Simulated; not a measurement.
## HgSe: levels along high-symmetry lines

```xyz
2
Lattice="0.0000 2.9046 2.9046 2.9046 0.0000 2.9046 2.9046 2.9046 0.0000" Properties=species:S:1:pos:R:3 pbc="T T T"
Hg    0.0000    0.0000    0.0000
Se    2.9046    2.9046    2.9046
```

Atoms are numbered in the order listed.

Structure from Materials Project entry mp-957 (possibly hypothetical), not relaxed further.

No spin–orbit coupling, which matters for the heavy atoms here.

All numbers below come from an electronic-structure code, DFT, r2SCAN, all-electron LAPW, scalar-relativistic.

Numerical set-up: a Γ-centred 10×10×10 k mesh, Fermi–Dirac smearing of 0.03 eV, basis error target 0.25 meV/atom, no spin polarisation.

Points in fractions of the reciprocal vectors of this cell: Γ (0, 0, 0), X (0.5, 0, 0.5), U (0.625, 0.25, 0.625), K (0.375, 0.375, 0.75), L (0.5, 0.5, 0.5), W (0.5, 0.25, 0.75). The path joins them by straight lines in the order Γ–X–U–K–Γ–L–W–X; legs that retrace an earlier one aren't tabulated. Energies are in eV from the Fermi level.

Is there a gap?

none: bands cross the Fermi level, a metal.

List the levels between -5 and 5 eV at the symmetry points.


Γ: -1.09, -1.08 (×3)
X: -4.28, -2.39 (×2), -1.97
U: -4.25, -3.66, -1.49, 0.64
K: -4.25, -3.66, -1.49, 0.64
L: 0.10 (×2), 3.28, 4.61
W: -3.82, -3.27 (×2), 2.10

The run behind this (2 atoms in its input) took 30 s on one thread (processor not recorded). Launch command: `dft run input.yaml --threads 1 --pin off --max-ram 2048MiB --backend cpu --events-out ev --progress --plain --runs-dir out`. The program was a development build.
